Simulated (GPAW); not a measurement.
# YN (F-43m) in GPAW: single point with PBE

Aim: the single point of YN with PBE.

All numbers are computed with GPAW 26.7.0; they aren't measurements. Logs are shortened: lines on timing, memory, paths and dates and some standing lists are left out, and cuts for length are marked. The log counts tension as positive stress, the text compression.

### Step 1. The crystal as given

Symmetry: F-43m, No. 216, cubic system. The conventional cell has a = 5.296 Å, b = 5.296 Å, c = 5.296 Å, α = 90.00°, β = 90.00°, γ = 90.00°. Around Y (site symmetry -43m) lie 4 N at 2.29 Å. N (site symmetry -43m) has 4 Y at 2.29 Å as nearest neighbours.

The cell comes from a database or a generator and needn't be the stable form of this composition.

### Step 2. Single point, PBE

run.py

```python
from ase.dft.bandgap import bandgap
from ase.io import write
from ase.spacegroup import crystal
from ase.units import GPa
from gpaw import GPAW, PW

# Y 4a
# N 4d
atoms = crystal(['Y', 'N'],
                basis=[[0.0, 0.0, 0.0],
                       [0.25, 0.25, 0.75]],
                spacegroup=216, setting=1,  # F-43m
                cellpar=[5.295986, 5.295986, 5.295986, 90.0, 90.0, 90.0],
                primitive_cell=True)

calc = GPAW(mode=PW(600),
            xc='PBE',
            kpts={'size': (7, 7, 7), 'gamma': True},
            occupations={'name': 'fermi-dirac', 'width': 0.05},
            nbands=18,
            maxiter=120,
            txt='gpaw.txt')
atoms.calc = calc
energy = atoms.get_potential_energy()
forces = atoms.get_forces()
stress = atoms.get_stress()
calc.write('gs.gpw')
write('result.traj', atoms)
print(f'Energy: {energy:.6f} eV')
print('Forces (eV/A):')
print(forces.round(4))
print('Stress (GPa):', (stress / GPa).round(3))
print('Fermi level:', round(calc.get_fermi_level(), 4), 'eV')
print(f'Gap: {bandgap(calc)[0]:.4f} eV, direct: {bandgap(calc, direct=True)[0]:.4f} eV')
```

Potentials or basis: GPAW PAW data sets (gpaw-data 1.2.1), pw.

Run with:

```bash
OMP_NUM_THREADS=1 python run.py
```

gpaw.txt:

```text
__  _  _
 | _ |_)|_||  |
 |__||  | ||/\| - 26.7.0

Input parameters:
  mode=PW(ecut=600.0),
  kpts=MonkhorstPack(size=(7, 7, 7), gamma=True),
  maxiter=120,
  nbands=18,
  occupations=Occupations(name='fermi-dirac', width=0.05),
  xc=XC(name='PBE')

Diagonalizing LCAO Hamiltonian
Converting LCAO to pw mode

                    N

       Y

Atoms  # Å, Bohr magnetons
|   | symbol |        x |        y |        z |    initial magnetic moments |
|---|--------|----------|----------|----------|-----------------------------|
| 0 |      Y | 0.000000 | 0.000000 | 0.000000 | ( 0.0000,  0.0000,  0.0000) |
| 1 |      N | 3.971990 | 3.971990 | 3.971990 | ( 0.0000,  0.0000,  0.0000) |

Unit cell  # Å
| periodic |        x |        y |        z |  lengths |    angles |
|----------|----------|----------|----------|----------|-----------|
|      yes | 0.000000 | 2.647993 | 2.647993 | 3.744828 | 60.000000 |
|      yes | 2.647993 | 0.000000 | 2.647993 | 3.744828 | 60.000000 |
|      yes | 2.647993 | 2.647993 | 0.000000 | 3.744828 | 60.000000 |

Number of symmetries: 24
Symmetry operations  # r_c * U_cc + t_c -> r_c
|    | kind |            matrix            |
|----|------|------------------------------|
|  0 |  E   |  1, 0, 0,  0, 1, 0,  0, 0, 1 |
|  1 |  σ   |  1, 0, 0,  0, 0, 1,  0, 1, 0 |
|  2 |  σ   |  1, 0,-1,  0, 1,-1,  0, 0,-1 |
|  3 |  C3  |  1, 0,-1,  0, 0,-1,  0, 1,-1 |
|  4 |  C3  |  1,-1, 0,  0,-1, 1,  0,-1, 0 |
|  5 |  σ   |  1,-1, 0,  0,-1, 0,  0,-1, 1 |
|  6 |  σ   |  0, 1, 0,  1, 0, 0,  0, 0, 1 |
|  7 |  C3  |  0, 1, 0,  0, 0, 1,  1, 0, 0 |
|  8 |  C2  |  0, 1,-1,  1, 0,-1,  0, 0,-1 |
|  9 |  S4  |  0, 1,-1,  0, 0,-1,  1, 0,-1 |
| 10 |  C3  |  0, 0, 1,  1, 0, 0,  0, 1, 0 |
| 11 |  σ   |  0, 0, 1,  0, 1, 0,  1, 0, 0 |
| 12 |  S4  |  0, 0,-1,  1, 0,-1,  0, 1,-1 |
| 13 |  C3  |  0, 0,-1,  0, 1,-1,  1, 0,-1 |
| 14 |  S4  |  0,-1, 1,  1,-1, 0,  0,-1, 0 |
| 15 |  C2  |  0,-1, 1,  0,-1, 0,  1,-1, 0 |
| 16 |  C3  |  0,-1, 0,  1,-1, 0,  0,-1, 1 |
| 17 |  S4  |  0,-1, 0,  0,-1, 1,  1,-1, 0 |
| 18 |  S4  | -1, 1, 0, -1, 0, 1, -1, 0, 0 |
| 19 |  C3  | -1, 1, 0, -1, 0, 0, -1, 0, 1 |
| 20 |  C3  | -1, 0, 1, -1, 1, 0, -1, 0, 0 |
| 21 |  S4  | -1, 0, 1, -1, 0, 0, -1, 1, 0 |
| 22 |  σ   | -1, 0, 0, -1, 1, 0, -1, 0, 1 |
| 23 |  C2  | -1, 0, 0, -1, 0, 1, -1, 1, 0 |

BZ-sampling:
  Number of BZ points: 343
  Number of IBZ points: 20

  Monkhorst-Pack size: [7, 7, 7]
  Monkhorst-Pack shift: [0, 0, 0]

K-points  # in reciprocal-cell coordinates
|     |                                coordinates |     weight |
|-----|--------------------------------------------|------------|
|   0 | (  0.00000000,   0.00000000,   0.00000000) | 0.00291545 |
|   1 | (  0.14285714,   0.14285714,   0.00000000) | 0.01749271 |
|   2 | (  0.14285714,   0.14285714,   0.14285714) | 0.02332362 |
|   3 | (  0.28571429,   0.14285714,   0.14285714) | 0.03498542 |
|   4 | (  0.28571429,   0.28571429,   0.00000000) | 0.01749271 |
|   5 | (  0.28571429,   0.28571429,   0.14285714) | 0.06997085 |
|   6 | (  0.28571429,   0.28571429,   0.28571429) | 0.02332362 |
|   7 | (  0.42857143,  -0.28571429,  -0.28571429) | 0.03498542 |
|   8 | (  0.42857143,   0.28571429,  -0.42857143) | 0.13994169 |
|   9 | (  0.42857143,   0.28571429,  -0.28571429) | 0.06997085 |
| ... |                                            |            |
|  19 | (  0.42857143,   0.42857143,   0.42857143) | 0.02332362 |

Plane wave coefficients: 1259
Cutoff: 600.0 eV

Spin-components: 1 (collinear spins)
Bands:           18
Projectors:      11
Spin-degeneracy: 2
Datatype:        complex128

Parallelization:
  kpt:    1
  domain: 1
  band:   1

Density:
  Valence electrons: 16.0
  Components: 1
  Grid points: [24 24 24]
  Charge: 0.0  # |e|

Potential:
  Grid points: [24 24 24]

species:
  Y:
    name:    Yttrium
    Z:       39.0
    valence: 11
    core:    28
    charge:  0.0  # [|e|]
    compensation charges:
      type: gauss
      rc: 0.40  # [Å]
      lmax: 2
    cutoffs:
      filter: 2.39  # [Å]
      core: 1.70  # [Å]
    projectors
    | kind |    occ | energy [eV] | rcut [Å] |
    |------|--------|-------------|----------|
    |   4s |  2.000 |     -47.973 |    1.328 |
    |   5s |  2.000 |      -4.101 |    1.328 |
    |   4p |  6.000 |     -27.921 |    1.318 |
    |   5p |  0.000 |      -1.441 |    1.318 |
    |   4d |  1.000 |      -2.517 |    1.286 |
    |    d |        |      24.695 |    1.286 |

    Using partial waves for Y as LCAO basis

  N:
    name:    Nitrogen
    Z:       7.0
    valence: 5
    core:    2
    charge:  0.0  # [|e|]
    compensation charges:
      type: gauss
      rc: 0.18  # [Å]
      lmax: 2
    cutoffs:
      filter: 1.11  # [Å]
      core: 0.96  # [Å]
    projectors
    | kind |    occ | energy [eV] | rcut [Å] |
    |------|--------|-------------|----------|
    |   2s |  2.000 |     -18.583 |    0.603 |
    |   2p |  3.000 |      -7.089 |    0.529 |
    |    s |        |       8.629 |    0.603 |
    |    p |        |      20.123 |    0.529 |
    |    d |        |       0.000 |    0.577 |

    Using partial waves for N as LCAO basis

Reference energy: -93573.105437  # eV

eigensolver:
  PPCG
  Converge bands: occupied
  niter=2

density mixing:
  MSR1-Mixer
  Pratt-step length: 0.05
  Maximum mixing coefficient: 0.75
  Old densities: 10
  SVD Regularization: 0.005
  Good broyden scale: 1.0
  Trust region scale: 1.0
  Backstep threshold: 4.0
  History deletion threshold: 6.0
  Fourier metric: weight=20.0, sigma=0.015

occupation numbers:
  Fermi-Dirac:
    width: 0.0500  # eV

poisson solver:
  ecut: 4800.0  # eV

xc functional:
  name: PBE with 2 nearest neighbor stencil

convergence criteria:
- Maximum [total energy] change in last 3 cyles: 0.0005 eV / valence electron
- Maximum integral of absolute [dens]ity change: 0.0001 electrons / valence electron
- Maximum integral of absolute [eigenst]ate change: 4e-08 eV^2 / valence electron
maximum number of iterations: 120

SCF iterations
|iter     | |      energy | eigst |  dens |
|---------|-|-------------|-------|-------|
|iter:   1| |  -18.978268 | -0.19 |       |
|iter:   2| |  -17.976263 | -1.94 | -0.73 |
|iter:   3| |  -15.944520 | -0.99 | -0.80 |
|iter:   4| |  -15.919482 | -2.68 | -1.38 |
|iter:   5| |  -15.919216 | -3.10 | -1.58 |
|iter:   6| |  -15.918849c| -4.81 | -2.59 |
|iter:   7| |  -15.918906c| -5.56 | -3.01 |
|iter:   8| |  -15.918907c| -7.21 | -3.81 |
|iter:   9| |  -15.918907c| -7.75c| -4.69c|

Converged in 9 steps
Energy contributions relative to reference atoms: (reference = -93573.105437)

Energy contributions:
  Kinetic:          10.828758
  Coulomb:         -11.261586
  Zero:             -0.257598
  External:          0.000000
  Xc:              -15.228481
  Entropy:          -0.000000
  Spinorbit:         0.000000
  ----------------------------
  Free energy:     -15.918907
  Extrapolated:    -15.918907

dipole moment: (-19.220925, -19.220925, -19.220925)  # |e|*Ang

Fermi level: 6.471
Eigenvalues  # (at kpt = [0.000, 0.000, 0.000])
| band index |      eig [eV] | occ [0-2] |
|------------|---------------|-----------|
|          0 |       -34.900 |     2.000 |
|          1 |       -14.796 |     2.000 |
|          2 |       -14.796 |     2.000 |
|          3 |       -14.796 |     2.000 |
|          4 |        -6.375 |     2.000 |
|          5 |         3.962 |     2.000 |
|          6 |         3.962 |     2.000 |
|          7 |         3.962 |     2.000 |
|          8 |         7.469 |     0.000 |
|          9 |        10.864 |     0.000 |
|         10 |        10.864 |     0.000 |
|         11 |        13.936 |     0.000 |
|         12 |        13.936 |     0.000 |
|         13 |        13.936 |     0.000 |
|         14 |        19.977 |     0.000 |
|         15 |        19.977 |     0.000 |
|        ... |               |           |
|         17 |        20.368 |     0.000 |

Gap: 2.122 eV
Transition (v -> c):
  (s=0, k=9, n=7, [0.43, 0.29, -0.29]) -> (s=0, k=0, n=8, [0.00, 0.00, 0.00])
Direct/indirect transitions are different
Direct gap: 2.378 eV
Transition at: (s=0, k=15, n=7, [0.43, 0.43, -0.14])

Forces  # eV/Ang
|        x |        y |        z |
|----------|----------|----------|
|  0.00000 | -0.00000 | -0.00000 |  # Y    0
| -0.00000 |  0.00000 |  0.00000 |  # N    1

Stress tensor  # eV/Ang^3
|        x |         y |         z |
|----------|-----------|-----------|
| 0.033100 |  0.000000 |  0.000000 |
| 0.000000 |  0.033100 | -0.000000 |
| 0.000000 | -0.000000 |  0.033100 |

# Writing to gs.gpw (mode='')
```

Run time: 7.8 s. Hardware: 1 thread of Intel Xeon 6975P-C (Granite Rapids), shared host; peak memory 0.16 GiB.

What came out:

| Property | Result |
| --- | --- |
| Free energy | -15.9189 eV |
| Pressure | -5.3 GPa |
| Band gap on the k mesh | 2.12 eV, indirect (least direct gap 2.38 eV) |

Caveat: the cutoff is short for stress and forces, so pressures can be off by a GPa or more; an odd mesh through Γ misses points on the zone boundary, where band edges often lie.
